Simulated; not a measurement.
Level of theory: DFT LDA, scalar-relativistic, plane waves, PAW.

Cutoff 420 eV; k points 14×14×14 on the computed 4-atom cell (Γ-centred); Gaussian smearing, width 0.10 eV; no spin polarisation.

```yaml
crystal:
  lattice:
    - [1.52551, -4.09251, 0.00000]
    - [1.52551, 4.09251, 0.00000]
    - [0.00000, 0.00000, 2.98667]
  atoms:
    - { symbol: B, position: [0.56102, 0.43898, 0.25000] }
    - { symbol: B, position: [0.43898, 0.56102, 0.75000] }
    - { symbol: W, position: [0.85539, 0.14461, 0.25000] }
    - { symbol: W, position: [0.14461, 0.85539, 0.75000] }
```

Problem. Is this geometry at equilibrium? Which atom feels the largest force?

Solution. It isn't. Atom 3 (W) feels (0.00, 0.33, 0.00) eV/Å, 0.328 eV/Å in size, and symmetry-related atoms feel the same size.

Problem. Give all forces and the stress.

Solution.
```csv
atom,Fx,Fy,Fz
B1,0.000,-0.054,0.000
B2,0.000,0.054,0.000
W3,0.000,0.328,0.000
W4,0.000,-0.328,0.000
```
Stress (GPa, compression positive):
```
34.85  0.00  0.00
 0.00 35.55  0.00
 0.00  0.00 33.92
```

Spin–orbit coupling is left out, which can shift energies with elements as heavy as these.

Cost: the LDA single point behind this (4 atoms in its input) took 9.6 s (wall time) on one thread (processor not recorded). The command was `dft run input.yaml --threads 1 --pin off --max-ram 1331MiB --backend cpu --events-out ev --progress --plain --runs-dir out`. The program was a development build.
